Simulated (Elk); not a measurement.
**Ta₂H with the speed of light scaled**

```
CELL_PARAMETERS angstrom
1.72050 -2.37147 0.00000
1.72050 2.37147 0.00000
0.00000 0.00000 4.75857
ATOMIC_POSITIONS crystal
Ta 0.00000 0.50000 0.26457
Ta 0.50000 0.00000 0.73543
H 0.00000 0.00000 0.00000
```

The cell is Materials Project entry mp-24082, used as a structure alone.

Computed with Elk 11.2.3 (with local patches); functional LDA, scalar-relativistic. Settings: a Γ-centred 11×11×7 k mesh, Fermi–Dirac smearing of 0.054 eV, R·Kmax = 7.5, lmax = 8, sphere radii Ta 2.31, H 1.15 bohr, no spin polarisation. Methods: all-electron APW+lo with Dirac cores.

Spin–orbit coupling is left out of the bands (the Dirac cores keep it), which matters for the heavy atoms. Elk's basis wasn't converged run by run.

The speed of light is multiplied by the factor in the first column at a fixed cell: 100 is the non-relativistic limit, and factors under 1 make relativity stronger than in nature. Core levels are depths below the Fermi level (valence top where gapped); d and s states are counted within 12 eV under the Fermi level.

| c/c0 | N(EF), interpolated DOS (states/eV/atom) | Ta 4s (eV) | Ta 4p splitting (eV) | centre of filled d (eV) | filled s in the sphere (e) | sphere electrons − Z, Ta |
| --- | --- | --- | --- | --- | --- | --- |
| 0.9 | 0.54 | 558.1 | 82.75 | ? | 0.27 | -2.764 |
| 1 | 0.55 | ? | 63.13 | -1.97 | 0.24 | ? |
| 1.3 | 0.59 | 494.0 | 33.89 | -1.94 | 0.20 | -2.724 |
| 100 | 0.64 | 447.7 | 0.01 | -1.93 | 0.17 | -2.676 |

Question: What belongs in the row "0.9", column "centre of filled d (eV)"?

Answer: -1.99.

Question: What belongs in the row "1", column "Ta 4s (eV)"?

Answer: 532.7.

Question: Fill in "sphere electrons − Z, Ta" for the row "1".

Answer: -2.750.

Question: One more run gave N(EF), interpolated DOS (states/eV/atom) = 0.63, Ta 4s (eV) = 466.1, Ta 4p splitting (eV) = 13.28, centre of filled d (eV) = -1.92, filled s in the sphere (e) = 0.18, sphere electrons − Z, Ta = -2.697. By which factor was the speed of light scaled?

Answer: 2. The s level of the table deepens steadily as c falls, which places it among the rows.

Question: How does the Ta 4p splitting scale with c?

Answer: From c/c0 = 0.9 to 1.3 it falls from 82.75 to 33.89 eV, a power of c^-2.43. First-order theory gives c^−2; the excess comes from higher orders in (Z/c)², which pull the p1/2 state in.

Time and hardware: 5 timed runs behind this (inputs of 3 atoms) took 4.2 to 4.4 min of wall time each (median 4.4 min), on one thread of Arm Neoverse V2. Launch command: `OMP_NUM_THREADS=1 elk`. The hosts were shared with other jobs.
